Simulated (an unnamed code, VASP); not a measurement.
This is a calculation of PtS2 for VASP 6.6.1.

INCAR

```
SYSTEM = PtS2
ALGO     = Fast           ! electronic algorithm
EDIFF    = 1E-6           ! SCF threshold, eV
ENCUT    = 520            ! plane-wave cutoff, eV
GGA      = PE             ! functional
ISIF     = 2              ! what is computed and relaxed
ISMEAR   = 0              ! smearing method
LASPH    = .TRUE.         ! aspherical terms in the spheres
LCHARG   = .FALSE.        ! write CHGCAR
LREAL    = .FALSE.        ! projectors in reciprocal space
LWAVE    = .FALSE.        ! write WAVECAR
NBANDS   = 18             ! bands
NELM     = 80             ! most SCF steps
PREC     = Accurate       ! precision mode
SIGMA    = 0.028999999999999998 ! smearing width, eV
```

File KPOINTS:

```
k-points
0
G
  9 9 5
  0 0 0
```

The input POSCAR:

```
PtS2
1.0
    3.5432000000      0.0000000000      0.0000000000
   -1.7716000000      3.0685012107      0.0000000000
    0.0000000000      0.0000000000      5.0388000000
Pt S
1 2
Direct
    0.0000000000      0.0000000000      0.0000000000
    0.6666666667      0.3333333333      0.7730000000
    0.3333333333      0.6666666667      0.2270000000
```

Potentials or basis: VASP PAW PBE potentials, release 64 (Pt, S).

The run is started by

```console
$ cat potpaw_PBE.64/Pt/POTCAR potpaw_PBE.64/S/POTCAR > POTCAR
$ mpirun -np 1 vasp_std > vasp.out
```

**Question.** Translate it to the unnamed code. Potentials there: unnamed-code PAW.

**Answer.** As run (the cutoff follows the program's own potentials):

File input.yaml:

```yaml
crystal:
  lattice:
    - [3.5432, 0.0, 0.0]
    - [-1.7716, 3.0685012107, 0.0]
    - [0.0, 0.0, 5.0388]
  atoms:
    - { symbol: Pt, position: [0.0, 0.0, 0.0] }
    - { symbol: S, position: [0.6666666667, 0.3333333333, 0.773] }
    - { symbol: S, position: [0.3333333333, 0.6666666667, 0.227] }
hamiltonian:
  xc: pbe
  pseudopotentials: { kind: paw }
kpoints:
  mp_grid: { grid: [9, 9, 5] }
scf:
  occupations: { method: gaussian, width: 0.029 }
output:
  forces: true
  stress: true
  eigenvalues: true
```

Potentials or basis: unnamed-code PAW.

Command:

```sh
$ dft run input.yaml --threads 2 --pin off --max-ram 5632MiB --backend cpu --events-out ev --progress --plain --runs-dir out
```

Both were run:

|  | VASP | unnamed code | unnamed code less VASP |
| --- | --- | --- | --- |
| gap on the k mesh at the Fermi level (eV) | 1.03 | 1.02 | -0.014 |
| least direct gap on the mesh (eV) | 1.08 | 1.07 | -0.009 |
| pressure (GPa) | 11.1 | 11.6 | +0.50 |
| largest component of the traceless stress (GPa) | 0.99 | 1.17 | +0.184 |
| rms of the force components (eV/Å) | 0.572 | 0.592 | +0.0207 |

Atom by atom the forces differ by 0.021 eV/Å (rms over components). The two sets of potentials don't hold the same shells in valence.

Caveats: spin-orbit coupling is left out, which moves the levels of the heavy elements; forces of over 1 eV/Å show positions far from the minimum, so gaps and moduli don't describe the material at rest; an odd mesh through Γ misses points on the zone boundary, where band edges often lie (VASP); odd divisions of the mesh miss points on the zone boundary, where band edges often lie, so the gap on the mesh can be too wide (unnamed code).

How long it took:

- unnamed code: 1 s of wall time on 2 threads of an Intel Xeon Platinum 8488C (Sapphire Rapids), started by `dft run input.yaml --threads 2 --pin off --max-ram 5632MiB --backend cpu --events-out ev --progress --plain --runs-dir out`.

Each run was timed once on a shared host, so it is rough. A run may also have computed things that aren't shown. The unnamed code was a development build. These times show the scale of the cost.
